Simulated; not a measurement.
CaGa: do energies and stresses tell the same story?

Theory: DFT PBE, scalar-relativistic, plane waves, PAW.

Settings: cutoff 420 eV, Γ-centred mesh 10×10×10 on the computed 4-atom cell, Gaussian smearing of 0.10 eV; no spin polarisation.

Relaxed cell: Cmcm, a = 4.029 Å, b = 11.592 Å, c = 4.457 Å, α = 90.00°, β = 90.00°, γ = 90.00°, 4 atoms in the primitive cell. Whether it is the stable form of this composition wasn't checked.

Energies at zero smearing and pressures from the stress tensor, at volumes with shape and atoms relaxed:
```json
{"V (Å³/atom)": "22.898", "E − E(first) (meV/atom)": "0.00", "P (GPa)": "5.93"}
{"V (Å³/atom)": "23.679", "E − E(first) (meV/atom)": "-24.45", "P (GPa)": "4.12"}
{"V (Å³/atom)": "24.460", "E − E(first) (meV/atom)": "-40.64", "P (GPa)": "2.54"}
{"V (Å³/atom)": "25.240", "E − E(first) (meV/atom)": "-49.62", "P (GPa)": "1.18"}
{"V (Å³/atom)": "26.021", "E − E(first) (meV/atom)": "-52.35", "P (GPa)": "0.00"}
{"V (Å³/atom)": "26.801", "E − E(first) (meV/atom)": "-49.73", "P (GPa)": "-1.00"}
{"V (Å³/atom)": "27.582", "E − E(first) (meV/atom)": "-42.25", "P (GPa)": "-1.68"}
```

Q: Check P = −dE/dV between neighbouring volumes, and get the bulk modulus from the pressures alone.

A: With 1 eV/Å³ = 160.2 GPa:
```tsv
middle V (Å³/atom)	−ΔE/ΔV (GPa)	mean P (GPa)
23.289	5.019	5.026
24.069	3.322	3.330
24.850	1.843	1.860
25.630	0.562	0.589
26.411	-0.539	-0.500
27.192	-1.535	-1.340
```

The two differ by 0.20 GPa at most. The mean of two end pressures misses the average over a step by about ΔV² P″/12, up to 0.03 GPa here; with that taken off 0.17 GPa remains. The stress is the derivative of the free energy, not of the energy at zero smearing, and with free energies 0.03 GPa remains. Around V = 26.021 Å³/atom, the two neighbours give B = −V ΔP/ΔV = 26.021 × 2.18 / 1.561 = 36.3 GPa, against B0 = 37.2 GPa from the Birch–Murnaghan fit of the energies.

Wall time of the runs with 4 atoms in the input, where recorded: PBE fixed-volume relaxation (6 runs), 2 to 4.3 min each on one thread (processor not recorded); PBE single point, 2.3 min on one thread (processor not recorded); PBE cell relaxation, 5.6 min on one thread of Arm Neoverse V2. Launch command of the longest: `dft run input.yaml --threads 1 --pin off --max-ram 2560MiB --backend cpu --events-out ev --progress --plain --runs-dir out`. This isn't a like-for-like benchmark. Some hosts were shared with other jobs. The program was a development build.
